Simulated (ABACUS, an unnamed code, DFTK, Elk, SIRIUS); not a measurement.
Equation of state of HfC under PBE

```cif
data_structure
_symmetry_space_group_name_H-M 'Fm-3m'
_symmetry_Int_Tables_number 225
_cell_length_a 4.6500
_cell_length_b 4.6500
_cell_length_c 4.6500
_cell_angle_alpha 90.000
_cell_angle_beta 90.000
_cell_angle_gamma 90.000
_cell_volume 100.54
loop_
_atom_site_label
_atom_site_type_symbol
_atom_site_symmetry_multiplicity
_atom_site_Wyckoff_symbol
_atom_site_fract_x
_atom_site_fract_y
_atom_site_fract_z
_atom_site_occupancy
Hf1 Hf 4 b 0.50000 0.00000 0.00000 1
C1 C 4 a 0.00000 0.00000 0.00000 1
```

The cell was scaled at fixed shape and fractions and run with SIRIUS, all-electron FP-LAPW, apw+lo standard; PBE, k mesh 10 × 10 × 10 on the cell of 2 atoms, fermi-dirac occupations of 0.05 eV, no spin polarisation, no spin-orbit coupling. Energies are those that the program minimises, any entropy of the smearing included. For a metal such a mesh isn't converged to the digits shown.

```csv
V (Å³/atom),energy over the lowest row (meV/atom)
11.8140,38.03
12.0654,?
12.3167,4.39
12.5681,0.00
12.8194,3.09
13.0708,12.86
13.3222,28.66
```

Problem. Fit the third-order Birch-Murnaghan form, give V0, B0 and B′, and predict the energy left open.

Solution. With y = (V0/V)^(2/3), E = E0 + (9 V0 B0/16) [(y - 1)³ B′ + (y - 1)² (6 - 4y)]. Least squares through the rows shown give V0 = 12.5859 Å³/atom, E0 = 0.03 meV, B0 = 233.0 GPa (1 eV/Å³ = 160.218 GPa) and B′ = 3.71, with a largest miss of 0.05 meV. At V = 12.0654 the form with these constants gives 16.75 meV; the run gave 16.77 meV an atom. Other set-ups at this level, from all their volumes (Å³/atom, GPa): ABACUS, PseudoDojo NC SR 0.4.1 PBE standard, plane waves: V0 12.592, B0 236.8; the unnamed code, unnamed-code PAW (earlier soft set): V0 12.581, B0 233.6; DFTK, PseudoDojo SR PBE 0.4.1 standard (PBE): V0 12.593, B0 236.7; Elk, all-electron APW+lo, large basis: V0 12.585, B0 233.3.

Wall times with 2 atoms in the input: PBE equation of state in the unnamed code, 12 s on one thread. Each time covers all that its run computed. The hosts were shared with other jobs. The unnamed code was a development build.
